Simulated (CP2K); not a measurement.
Wanted: the native input for a CP2K 2026.2 run.

```
Task                     : relaxation of cell and atoms
Functional               : LDA
Potentials or basis      : GTH_POTENTIALS Ta GTH-PADE-q13, Ru GTH-PADE-q16; TZVP-MOLOPT-PBE-GTH basis
Density cutoff           : 6123 eV
k mesh                   : 7 × 7 × 6
Occupations              : fermi-dirac, width 0.05 eV
Spin                     : no spin polarisation
SCF solver               : diagonalisation with k points
Quickstep method         : GPW
EPS_DEFAULT              : 1.0E-9
EPS_SCF                  : 1.0E-6
MAX_SCF                  : 100
SCF_GUESS                : ATOMIC
Mesh centred on Gamma    : yes
CHOLESKY                 : OFF
EPS_EIGVAL               : 1.0E-7
MIXING METHOD            : BROYDEN_MIXING
MIXING ALPHA             : 0.4
NBUFFER                  : 8
NGRIDS                   : 5
EXTRAPOLATION            : USE_PREV_P
Basis sets               : Ta TZVP-MOLOPT-PBE-GTH-q13, Ru TZVP-MOLOPT-PBE-GTH-q16
Potentials               : Ta GTH-PADE-q13 of GTH_POTENTIALS, Ru GTH-PADE-q16 of GTH_POTENTIALS
ADDED_MOS                : [16]
Optimiser                : BFGS
Most steps               : 40
KEEP_SPACE_GROUP         : yes
Force threshold (eV/A)   : 0.03 eV/Å
PRESSURE_TOLERANCE (bar) : 200 bar
Target pressure (GPa)    : 0 GPa
REL_CUTOFF (Ry)          : 60 Ry
MIXING BETA (1/bohr)     : 1.5 1/bohr
CUTOFF of the grids      : 450 Ry
```

The system is TaRu.

```
Ta Ru
1.0
     3.05300    0.00000    0.00000
     0.00000    3.05300    0.00000
     0.00000    0.00000    3.38900
Ta Ru
1 1
Direct
  0.50000 0.50000 0.50000
  0.00000 0.00000 0.00000
```

These files were run (other wordings do the same):

taru_vcrelax.inp

```
&GLOBAL
  PROJECT taru_vcrelax
  RUN_TYPE CELL_OPT
  PRINT_LEVEL LOW
&END GLOBAL
&FORCE_EVAL
  METHOD QS
  STRESS_TENSOR ANALYTICAL
  &DFT
    BASIS_SET_FILE_NAME BASIS_MOLOPT_UZH
    POTENTIAL_FILE_NAME GTH_POTENTIALS
    &MGRID
      CUTOFF 450
      REL_CUTOFF 60
      NGRIDS 5
    &END MGRID
    &QS
      METHOD GPW
      EPS_DEFAULT 1.0E-9
      EXTRAPOLATION USE_PREV_P
    &END QS
    &KPOINTS
      SCHEME MONKHORST-PACK 7 7 6
      GAMMA_CENTERED T
    &END KPOINTS
    &SCF
      SCF_GUESS ATOMIC
      EPS_SCF 1.0E-6
      MAX_SCF 100
      ADDED_MOS 16
      CHOLESKY OFF
      EPS_EIGVAL 1.0E-7
      &DIAGONALIZATION ON
        ALGORITHM STANDARD
      &END DIAGONALIZATION
      &MIXING ON
        METHOD BROYDEN_MIXING
        ALPHA 0.4
        BETA 1.5
        NBUFFER 8
      &END MIXING
      &SMEAR ON
        METHOD FERMI_DIRAC
        ELECTRONIC_TEMPERATURE 580.23
      &END SMEAR
    &END SCF
    &XC
      &XC_FUNCTIONAL
        &LDA_X
        &END LDA_X
        &LDA_C_PW
        &END LDA_C_PW
      &END XC_FUNCTIONAL
    &END XC
    &PRINT
      &KPOINTS ON
      &END KPOINTS
      &MULLIKEN ON
        &EACH
          CELL_OPT 0
        &END EACH
        ADD_LAST NUMERIC
      &END MULLIKEN
      &MO ON
        ENERGIES T
        OCCUPATION_NUMBERS T
        &EACH
          QS_SCF 0
          CELL_OPT 0
        &END EACH
        ADD_LAST NUMERIC
      &END MO
    &END PRINT
  &END DFT
  &SUBSYS
    &CELL
      A 3.0530000000 0.0000000000 0.0000000000
      B 0.0000000000 3.0530000000 0.0000000000
      C 0.0000000000 0.0000000000 3.3890000000
      PERIODIC XYZ
    &END CELL
    &COORD
      SCALED
      Ta  0.5000000000 0.5000000000 0.5000000000
      Ru  0.0000000000 0.0000000000 0.0000000000
    &END COORD
    &KIND Ta
      BASIS_SET TZVP-MOLOPT-PBE-GTH-q13
      POTENTIAL GTH-PADE-q13
    &END KIND
    &KIND Ru
      BASIS_SET TZVP-MOLOPT-PBE-GTH-q16
      POTENTIAL GTH-PADE-q16
    &END KIND
    &PRINT
      &ATOMIC_COORDINATES ON
      &END ATOMIC_COORDINATES
      &CELL ON
      &END CELL
    &END PRINT
  &END SUBSYS
  &PRINT
    &FORCES ON
    &END FORCES
    &STRESS_TENSOR ON
    &END STRESS_TENSOR
  &END PRINT
&END FORCE_EVAL
&MOTION
  &CELL_OPT
    OPTIMIZER BFGS
    MAX_ITER 40
    MAX_FORCE [eV*angstrom^-1] 0.03
    RMS_FORCE [eV*angstrom^-1] 0.03
    MAX_DR 1.0E-2
    RMS_DR 1.0E-2
    EXTERNAL_PRESSURE [bar] 0.0
    PRESSURE_TOLERANCE [bar] 200
    KEEP_SPACE_GROUP T
  &END CELL_OPT
  &PRINT
    &TRAJECTORY ON
    &END TRAJECTORY
    &CELL ON
    &END CELL
    &FORCES ON
    &END FORCES
    &STRESS ON
    &END STRESS
    &RESTART OFF
    &END RESTART
    &RESTART_HISTORY OFF
    &END RESTART_HISTORY
  &END PRINT
&END MOTION
```

Potentials or basis: GTH_POTENTIALS Ta GTH-PADE-q13, Ru GTH-PADE-q16; TZVP-MOLOPT-PBE-GTH basis.

Command:

```sh
$ OMP_NUM_THREADS=1 cp2k.psmp -i taru_vcrelax.inp -o taru_vcrelax.out
```

Results of the run:

```json
{
 "Relaxed volume": "15.31 Å³/atom",
 "Relaxed cell": "a = 3.044 Å, b = 3.044 Å, c = 3.305 Å, α = 90.00°, β = 90.00°, γ = 90.00°",
 "Space group after relaxing (to 0.05 Å)": "P4/mmm (No. 123)",
 "Energy gained by relaxing": "13.6 meV/atom",
 "Ionic steps": "8",
 "Pressure after relaxing": "0.0 GPa",
 "Band gap on the k mesh": "none (metal or under the smearing width)",
 "Mulliken charges": "Ta -0.25; Ru +0.25 e"
}
```

Caveat: Mulliken charges move with the basis; the basis of atomic orbitals isn't converged, which shifts pressures, moduli and gaps.

Wall time 6.2 min on 1 thread of Intel(R) Xeon(R) 6975P-C (Granite Rapids) (shared host), peak memory 0.48 GiB.
